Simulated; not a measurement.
Runs of the program on FeGe2. Symmetry: I4/mcm, No. 140, tetragonal system. Conventional cell: a = 5.919 Å, b = 5.919 Å, c = 4.903 Å, α = 90.00°, β = 90.00°, γ = 90.00°. Ge (site symmetry m2m) is surrounded by 4 Fe at 2.55 Å and 3 Ge at 2.59 to 2.92 Å. Fe (site symmetry 422) has 2 Fe at 2.45 Å and 8 Ge at 2.55 Å as nearest neighbours. The cell is a database's computed one.

| task | level | cell | cutoff (eV) | gap on the mesh (eV) | pressure (GPa) | moment (μB) | relaxed volume (Å³/atom) | largest force (eV/Å) |
| --- | --- | --- | --- | --- | --- | --- | --- | --- |
| relaxation of cell and atoms | BLYP | relaxed | 420 | none | 0.0 | 2.94 | 15.58 | - |
| relaxation of cell and atoms | PBE | relaxed | 420 | none | 0.0 | 2.33 | (a) | - |
| single point | PBE | strained by +4 % | 420 | none | 1.0 | 2.46 | - | (b) |
| relaxation of cell and atoms | r2SCAN | relaxed | 500 | none | 0.0 | (c) | (d) | - |
| single point | PBE | strained by -1 % | 420 | none | 0.7 | 2.43 | - | 0.23 |

Alike in all rows: potentials or basis built-in PAW; spin collinear, ferromagnetic start; k mesh 5 × 5 × 5; smearing fermi-dirac 0.05 eV.

Q: Estimate the missing entries.

A: (a) 14.36; (b) 0.34; (c) 3.15; (d) 14.32.

Caveats: the plane-wave basis is chosen anew once the cell has moved, so the energies of steps on either side of that aren't comparable (some runs); the PAW data sets come from PBE, with cores solved anew for the run's functional, which leaves a small shift of forces and pressure (some runs); the magnetic or orbital state may not be the lowest (some runs).

A k mesh can miss the band edges, and the runs leave out spin-orbit coupling on Ge.

A gap of «none» marks a metal or a gap under the smearing width.

Wall-clock times with 6 atoms in the input: PBE single point (2 runs), 19 s each; PBE cell relaxation, 63 s; BLYP cell relaxation, 90 s; r2SCAN cell relaxation, 1.7 min. They ran on 2 threads of Intel Xeon at 2.7 GHz. Launch command: `dft run input.yaml --threads 2 --pin off --max-ram 5632MiB --backend cpu --events-out ev --progress --plain --runs-dir out`. This isn't a like-for-like benchmark. The hosts were shared, and the program was a development build.
